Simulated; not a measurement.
# Nb3SnS6: field gradients at two levels of theory

Cell: a Materials Project structure (computed, not necessarily an observed phase), taken as it stands.

Space group P6_322 (No. 182); a = 5.8502, c = 14.4534 Å, γ = 120.00°.

| site | Wyckoff | site symmetry | x | y | z |
| --- | --- | --- | --- | --- | --- |
| Nb1 | 4f | 3.. | 0.3333 | 0.6667 | 0.9989 |
| Nb2 | 2a | 32. | 0.0000 | 0.0000 | 0.0000 |
| Sn | 2c | 3.2 | 0.3333 | 0.6667 | 0.2500 |
| S | 12i | 1 | 0.6676 | 0.6673 | 0.3923 |

One atom of each set is listed.

First run. Level of theory: DFT, PBE, plane waves and PAW, scalar-relativistic, 420 eV cutoff, Γ-centred 6×6×2 k-points, Fermi–Dirac smearing 0.05 eV.

| site | V_zz (10²¹ V/m²) | η |
| --- | --- | --- |
| Nb1 | -3.95 | 0.00 |
| Nb2 | -2.75 | 0.00 |
| Sn | -2.28 | 0.00 |
| S | 3.16 | 0.47 |

Second run. The same atoms and settings, except that the functional is r2SCAN, the cutoff is 500 eV and the mesh is 7×7×3.

Task: What does the second run give?

Result: 

```json
{"site": "Nb1", "V_zz": "-3.73", "η": "0.00", "change of V_zz": "+0.22"}
{"site": "Nb2", "V_zz": "-2.49", "η": "0.00", "change of V_zz": "+0.26"}
{"site": "Sn", "V_zz": "-1.92", "η": "0.00", "change of V_zz": "+0.36"}
{"site": "S", "V_zz": "3.11", "η": "0.40", "change of V_zz": "-0.05"}
```

The largest change of V_zz is on Sn, from -2.28 to -1.92. In per cent, |V_zz| changes by -9 to -6 on Nb, -16 on Sn, -2 on S (all sites that start above 2). Isomer shifts (Sn against SnO₂, from the density at the nucleus and a line fitted to measured compounds for each functional; the lines scatter by about 0.1 mm/s, so smaller changes between functionals mean little): Sn 3.76 → 3.81 mm/s.

Without spin–orbit coupling (the program notes it for Nb and Sn) the gradients can shift by some per cent, and by up to a factor of two, as the program warns.
For the second run: With these PAW files V_zz is typically within 2 to 3 % of all-electron values, but misses above 10 % occur on Sn.

Of two timed runs behind this (inputs of 20 atoms), the shorter took 49 s of wall time and the longer 2.1 min, on one thread of Intel Xeon Platinum 8488C (Sapphire Rapids). Launch command: `dft run input.yaml --threads 1 --pin off --max-ram 2560MiB --backend cpu --events-out ev --progress --plain --runs-dir out`. The hosts were shared with other jobs. The program was a development build.
